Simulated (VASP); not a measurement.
# NiO2 (C2/m) in VASP: further runs

Runs on NiO2. Level: PBE. Tasks: single point.

Everything below comes from runs of VASP 6.6.1. Logs are shortened: lines on timing, memory, paths and dates and some standing lists are left out, and cuts for length are marked.

### 1 Starting point

Symmetry: C2/m, No. 12, monoclinic system. The conventional cell has a = 4.875 Å, b = 2.814 Å, c = 4.802 Å, α = 90.00°, β = 109.55°, γ = 90.00°. Ni (site symmetry 2/m) is surrounded by 6 O at 1.92 to 1.95 Å. Around O (site symmetry m) lie 3 Ni at 1.92 to 1.95 Å.

### 2 Single point, PBE, collinear spin, ferromagnetic start

INCAR reads:

```
SYSTEM = NiO2
PREC     = Accurate       ! precision mode
ENCUT    = 460            ! plane-wave cutoff, eV
EDIFF    = 1E-6           ! SCF threshold, eV
ISMEAR   = 0              ! smearing method
SIGMA    = 0.05           ! smearing width, eV
LREAL    = .False.        ! projectors in reciprocal space
LASPH    = .True.         ! aspherical terms in the spheres
NELM     = 100            ! most SCF steps
ALGO     = Normal         ! electronic algorithm
ISIF     = 2              ! what is computed and relaxed
LWAVE    = .False.        ! write WAVECAR
LCHARG   = .False.        ! write CHGCAR
ISPIN    = 2              ! spin polarisation
MAGMOM   = 1 0 0          ! initial moments
LORBIT   = 11             ! projections on sites
LMAXMIX  = 4              ! l up to which the mixer works
GGA      = PE             ! functional
ADDGRID  = .True.
```

KPOINTS reads:

```
regular mesh
0
Gamma
  7 7 4
  0 0 0
```

POSCAR reads:

```
NiO2
1.0
    2.4377000000     -1.4070500000      0.0000000000
    2.4377000000      1.4070500000      0.0000000000
   -1.6073222799      0.0000000000      4.5253057372
Ni O
1 2
Direct
    0.0000000000      0.0000000000      0.0000000000
    0.2620000000      0.2620000000      0.7690000000
    0.7380000000      0.7380000000      0.2310000000
```

Potentials or basis: VASP PAW PBE potentials, release 64 (Ni, O).

Started as:

```bash
cat potpaw_PBE.64/Ni/POTCAR potpaw_PBE.64/O/POTCAR > POTCAR
mpirun -np 1 vasp_std > vasp.out
```

OUTCAR:

```text
SYSTEM = NiO2
   PREC = Accurate
   ENCUT = 460
   EDIFF = 1E-6
   ISMEAR = 0
   LREAL = .False.
   LASPH = .True.
   NELM = 100
   ISIF = 2
   ISPIN = 2
   LORBIT = 11
   GGA = PE

 Found     60 irreducible k-points:

 Following reciprocal coordinates:
            Coordinates               Weight
  0.000000  0.000000  0.000000      1.000000
  0.142857 -0.000000 -0.000000      4.000000
  0.285714  0.000000 -0.000000      4.000000
  0.428571  0.000000 -0.000000      4.000000
  0.142857  0.142857 -0.000000      2.000000
  0.285714  0.142857 -0.000000      4.000000
   k-points           NKPTS =     60   k-points in BZ     NKDIM =     60   number of bands    NBANDS=     16
   number of dos      NEDOS =    301   number of ions     NIONS =      3
   total plane-waves  NPLWV =  14400
   dimension x,y,z NGX =    20 NGY =   20 NGZ =   36
   dimension x,y,z NGXF=    40 NGYF=   40 NGZF=   72
   ions per type =               1   2
   NGX,Y,Z   is equivalent  to a cutoff of  11.81, 11.81, 12.46 a.u.
   NGXF,Y,Z  is equivalent  to a cutoff of  23.63, 23.63, 24.93 a.u.
 SYSTEM =  NiO2
   PREC   = accura    normal or accurate (medium, high low for compatibility)
   ISTART =      0    job   : 0-new  1-cont  2-samecut
   ICHARG =      2    charge: 1-file 2-atom 10-const
   ISPIN  =      2    spin polarized calculation?
   LNONCOLLINEAR =      F non collinear calculations
   LSORBIT =      F    spin-orbit coupling
   LASPH  =      T    aspherical Exc in radial PAW
   ENCUT  =  460.0 eV  33.81 Ry    5.81 a.u.   4.92  4.92  8.40*2*pi/ulx,y,z
   NELM   =    100;   NELMIN=  2; NELMDL= -5     # of ELM steps
   EDIFF  = 0.1E-05   stopping-criterion for ELM
   LREAL  =      F    real-space projection
   EDIFFG = 0.1E-04   stopping-criterion for IOM
   NSW    =      0    number of steps for IOM
   IBRION =     -1    ionic relax: 0-MD 1-quasi-New 2-CG
   NFREE  =      0    steps in history (QN), initial steepest desc. (CG)
   ISIF   =      2    stress and relaxation
   ISYM   =      2    0-nonsym 1-usesym 2-fastsym
   POTIM  = 0.5000    time-step for ionic-motion
   TEBEG  =    0.0;   TEEND  =   0.0 temperature during run
   PSTRESS=    0.0 pullay stress
   NELECT =      22.0000    total number of electrons
   NUPDOWN=      -1.0000    fix difference up-down
   EMIN   =  10.00;   EMAX   =-10.00  energy-range for DOS
   EFERMI =   0.00;   METHOD = LEGACY
   ISMEAR =     0;   SIGMA  =   0.05  broadening in eV -4-tet -1-fermi 0-gaus
   EFERMI_NEDOS =   21; number of points for ismear=-14 and -15
   IALGO  =     38    algorithm
   IMIX   =      4    mixing-type and parameters
     AMIX     =   0.40;   BMIX     =  1.00
     AMIX_MAG =   1.60;   BMIX_MAG =  1.00
  volume/ion in A,a.u.               =      10.35        69.83
  Fermi-wavevector in a.u.,A,eV,Ry     =   1.459575  2.758197 28.985306  2.130360
  Thomas-Fermi vector in A             =   2.576126
   LORBIT       =     11    0 simple, 1 ext, 2 COOP (PROOUT), +10 PAW based schemes
   GGA     = PE    functional components
   LHFCALC =     F    Hartree Fock is set to
   AEXX    =    0.0000 exact exchange contribution
   IVDW    =     0    specifies the selected vdW correction
   LEPSILON=     F    determine dielectric tensor
   LRPA    =     F    only Hartree local field effects (RPA)
 spin polarized calculation
 Gauss-broadening in eV      SIGMA  =   0.05
  energy-cutoff  :      460.00
  volume of cell :       31.04
 maximum number of plane-waves:       712
   NGX =  9   NGY =  9   NGZ = 17

 number of electron      22.0000001 magnetization       0.0000384

 number of electron      22.0000001 magnetization      -0.0000024

 Free energy of the ion-electron system (eV)
  ---------------------------------------------------
  ext. energy  EPLUGINS =         0.00000000
  ---------------------------------------------------
  free energy    TOTEN  =       -17.27215661 eV

  energy without entropy =      -17.27215661  energy(sigma->0) =      -17.27215661

 E-fermi :   2.9964     XC(G=0): -11.0243

 val. band max:        2.7008486512   @ k =   0.1429   0.1429   0.5000
 cond. band min:       3.4326438407   @ k =   0.2857   0.2857   0.5000
 fundamental gap:      0.7317951895
 Fermi energy:         2.9964319346

 spin component 1

 k-point     1 :       0.0000    0.0000    0.0000
  band No.  band energies     occupation
      1     -16.2116      1.00000
      2     -14.2555      1.00000
      3      -2.8934      1.00000
      4      -1.9355      1.00000
      5      -1.8564      1.00000
      6       0.7657      1.00000
[... 8 lines left out ...]
     15      13.7604      0.00000
     16      18.3071      0.00000
[... 78 lines left out ...]
  band No.  band energies     occupation
      1     -15.5248      1.00000
      2     -14.2629      1.00000
      3      -2.2349      1.00000
      4      -1.8400      1.00000
      5      -1.7121      1.00000
      6      -0.5951      1.00000
[... 8 lines left out ...]
     15      16.0038      0.00000
     16      17.8716      0.00000

 [... further k-points ...]

 spin component 2

 k-point     1 :       0.0000    0.0000    0.0000
  band No.  band energies     occupation
      1     -16.2116      1.00000
      2     -14.2555      1.00000
      3      -2.8934      1.00000
      4      -1.9355      1.00000
      5      -1.8564      1.00000
      6       0.7660      1.00000
[... 8 lines left out ...]
     15      13.7604      0.00000
     16      18.3071      0.00000
[... 78 lines left out ...]
  band No.  band energies     occupation
      1     -15.5248      1.00000
      2     -14.2629      1.00000
      3      -2.2349      1.00000
      4      -1.8400      1.00000
      5      -1.7121      1.00000
      6      -0.5950      1.00000
[... 8 lines left out ...]
     15      16.0038      0.00000
     16      17.8717      0.00000

 [... further k-points ...]

------------------------ aborting loop because EDIFF is reached ----------------------------------------

  FORCE on cell =-STRESS in cart. coord.  units (eV):
  Direction    XX          YY          ZZ          XY          YZ          ZX
  --------------------------------------------------------------------------------------
  -------------------------------------------------------------------------------------
  Total       -1.6825996     -1.4066131     -2.9753711      0.0000000      0.0000000      0.4448533
  in kB      -86.8407658    -72.5968081   -153.5620898      0.0000000      0.0000000     22.9593570
  external PRESSURE =    -104.3332212 kB  Pullay stress =       0.0000000 kB

 VOLUME and BASIS-vectors are now :
 -----------------------------------------------------------------------------
  energy-cutoff  :      460.00
  volume of cell :       31.04
      direct lattice vectors                 reciprocal lattice vectors
     2.437700000 -1.407050000  0.000000000     0.205111375 -0.355353399  0.072852555
     2.437700000  1.407050000  0.000000000     0.205111375  0.355353399  0.072852555
    -1.607322280  0.000000000  4.525305737     0.000000000  0.000000000  0.220979544

 POSITION                                       TOTAL-FORCE (eV/Angst)
 -----------------------------------------------------------------------------------
      0.00000      0.00000      0.00000        -0.000000      0.000000      0.000000
      0.04132      0.00000      3.47996        -0.218519      0.000000      1.677192
      3.22675      0.00000      1.04535         0.218519      0.000000     -1.677192
 -----------------------------------------------------------------------------------
    total drift:                                0.000000     -0.000000     -0.000000

  FREE ENERGIE OF THE ION-ELECTRON SYSTEM (eV)
  ---------------------------------------------------
  free  energy   TOTEN  =       -17.2721566068 eV

  energy  without entropy=      -17.2721566068  energy(sigma->0) =      -17.27215661

 total charge

# of ion       s       p       d       tot
------------------------------------------
    1        0.459   0.685   8.146   9.290
    2        1.605   3.271   0.000   4.876
    3        1.605   3.271   0.000   4.876
--------------------------------------------------
tot          3.669   7.226   8.146  19.041

 magnetization (x)

# of ion       s       p       d       tot
------------------------------------------
    1       -0.000  -0.000   0.000   0.000
    2        0.000  -0.000   0.000  -0.000
    3        0.000  -0.000   0.000  -0.000
--------------------------------------------------
tot         -0.000  -0.000   0.000  -0.000
```

It took 29 s on 1 thread of Intel Xeon 6975P-C (Granite Rapids), shared host; peak memory 0.22 GiB.

The run converged, but some of its settings lie outside the range that counts as converged, so its numbers aren't taken as properties of the crystal.

What came out:

| Property | Result |
| --- | --- |
| Free energy | -17.2722 eV |
| Pressure | -10.4 GPa |
| Largest force | 1.691 eV/Å |
| Band gap on the k mesh | 0.73 eV, indirect (least direct gap 0.91 eV) |
| Net moment | 0.00 μB per cell |
| Valence electrons inside the program's atomic spheres | Ni 9.29; O 4.88 |

Caveat: the cutoff is under 1.25 times the usual one of these potentials, so pressure, stress and relaxed cells hold a basis-set (Pulay) error; an odd mesh through Γ misses points on the zone boundary, where band edges often lie; forces of over 1 eV/Å show positions far from the minimum, so gaps and moduli don't describe the material at rest.

### 3 Single point, PBE, collinear spin, ferromagnetic start

INCAR, as its differences from that of step 2:

```diff
@@ -7,3 +7,3 @@
 LREAL    = .False.        ! projectors in reciprocal space
-LASPH    = .True.         ! aspherical terms in the spheres
+LASPH    = .False.        ! aspherical terms in the spheres
 NELM     = 100            ! most SCF steps
@@ -18,2 +18,2 @@
 GGA      = PE             ! functional
-ADDGRID  = .True.
+ADDGRID  = .False.
```

KPOINTS is that of step 2.

POSCAR is that of step 2.

Potentials or basis: VASP PAW PBE potentials, release 64 (Ni, O).

Started as:

```bash
cat potpaw_PBE.64/Ni/POTCAR potpaw_PBE.64/O/POTCAR > POTCAR
mpirun -np 1 vasp_std > vasp.out
```

Run time: 23 s. Hardware: 1 thread of Intel Xeon 6975P-C (Granite Rapids), shared host; peak memory 0.17 GiB.

The run converged, but some of its settings lie outside the range that counts as converged, so its numbers aren't taken as properties of the crystal.

What came out:

```yaml
Free_energy: -17.2024 eV
Pressure: -10.2 GPa
Largest_force: 1.680 eV/Å
Band_gap_on_the_k_mesh: 0.67 eV, indirect (least direct gap 0.85 eV)
Net_moment: 0.00 μB per cell
Valence_electrons_inside_the_program's_atomic_spheres: Ni 9.29; O 4.87
```

Caveat: the cutoff is under 1.25 times the usual one of these potentials, so pressure, stress and relaxed cells hold a basis-set (Pulay) error; an odd mesh through Γ misses points on the zone boundary, where band edges often lie; forces of over 1 eV/Å show positions far from the minimum, so gaps and moduli don't describe the material at rest.

### 4 Single point, PBE, collinear spin, ferromagnetic start

INCAR, as its differences from that of step 3:

```diff
@@ -1,9 +1,9 @@
 SYSTEM = NiO2
-PREC     = Accurate       ! precision mode
+PREC     = Normal         ! precision mode
 ENCUT    = 460            ! plane-wave cutoff, eV
-EDIFF    = 1E-6           ! SCF threshold, eV
+EDIFF    = 1E-4           ! SCF threshold, eV
 ISMEAR   = 0              ! smearing method
 SIGMA    = 0.05           ! smearing width, eV
-LREAL    = .False.        ! projectors in reciprocal space
-LASPH    = .False.        ! aspherical terms in the spheres
+LREAL    = Auto         
+LASPH    = .True.         ! aspherical terms in the spheres
 NELM     = 100            ! most SCF steps
```

KPOINTS is that of step 3.

POSCAR is that of step 3.

Started as:

```bash
cat potpaw_PBE.64/Ni/POTCAR potpaw_PBE.64/O/POTCAR > POTCAR
mpirun -np 1 vasp_std > vasp.out
```

Run time: 17 s. Hardware: 1 thread of Intel Xeon 6975P-C (Granite Rapids), shared host; peak memory 0.14 GiB.

The run converged, but some of its settings lie outside the range that counts as converged, so its numbers aren't taken as properties of the crystal.

Results:

```
Free energy                                           : -17.2740 eV
Pressure                                              : -10.1 GPa
Largest force                                         : 1.689 eV/Å
Band gap on the k mesh                                : 0.73 eV, indirect (least direct gap 0.91 eV)
Net moment                                            : 0.00 μB per cell
Valence electrons inside the program's atomic spheres : Ni 9.29; O 4.88
```

Caveat: the cutoff is under 1.25 times the usual one of these potentials, so pressure, stress and relaxed cells hold a basis-set (Pulay) error; an odd mesh through Γ misses points on the zone boundary, where band edges often lie; forces of over 1 eV/Å show positions far from the minimum, so gaps and moduli don't describe the material at rest.

### 5 For comparison

An earlier run on the cell as given: functional PBE; potentials or basis VASP PAW PBE potentials, release 64 (Ni, O); cutoff 520 eV; k mesh 11 × 11 × 6; occupations fermi-dirac, width 0.05 eV; collinear spin, ferromagnetic start; starting moments [1.0, 0.0, 0.0] μB.

* Pressure: -9.3 GPa
* Largest force: 1.685 eV/Å
* Band gap on the k mesh: 0.72 eV, indirect (least direct gap 0.87 eV)
* Net moment: 0.00 μB per cell
* Valence electrons inside the program's atomic spheres: Ni 9.29; O 4.87
